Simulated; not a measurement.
**Sc3Al: how the energy converges with the cutoff**

Sc3Al, P6_3/mmc, a = 6.312 Å, c = 5.080 Å. The structure is a Materials Project entry; whether it is the stable form wasn't checked. The program: PBE, PAW, cutoff varied, Γ-centred 6×6×8 mesh on 8 atoms, Gaussian smearing 0.10 eV; collinear spin, largest moment 0.2 μB. Single points at one geometry, the cutoff alone changed; ΔE is the energy at zero smearing over the run at 850 eV (runs within 0.3 meV/atom of it are left out). The run at 150 eV ended in another magnetic state and is left out. The runs up to 380 eV lie under the cutoff recommended for these PAW datasets.

| cutoff (eV) | ΔE (meV/atom) |
| --- | --- |
| 200 | 1851.56 |
| 250 | 253.92 |
| 300 | 27.88 |
| 350 | ? |
| 380 | 1.74 |
| 420 | 0.85 |
| 460 | 0.41 |

Question: Assume ΔE falls exponentially with the cutoff, fit y = ln ΔE against x, the cutoff in eV, to the other rows, and predict the missing value.

Answer: y = 7.524, 5.537, 3.328, 0.554, -0.163, -0.892. Means x = 335.0, y = 2.6480; Σ(Δx)² = 51550, ΣΔxΔy = -1703; the slope is their ratio. y = 13.72 − 0.03304 x, a factor of ten per 70 eV. At 350 eV this gives ΔE = 8.64 meV/atom. The run gave 3.45, a ratio of 2.50. Between neighbouring rows the decay runs from a factor of ten per 52 eV to one per 129 eV, so one exponential is only a rough guide.

Cost: 12 runs of about 34 core-minutes in all, on Intel Xeon Processor @ 2.50GHz (Skylake/Cascade Lake) (shared hosts).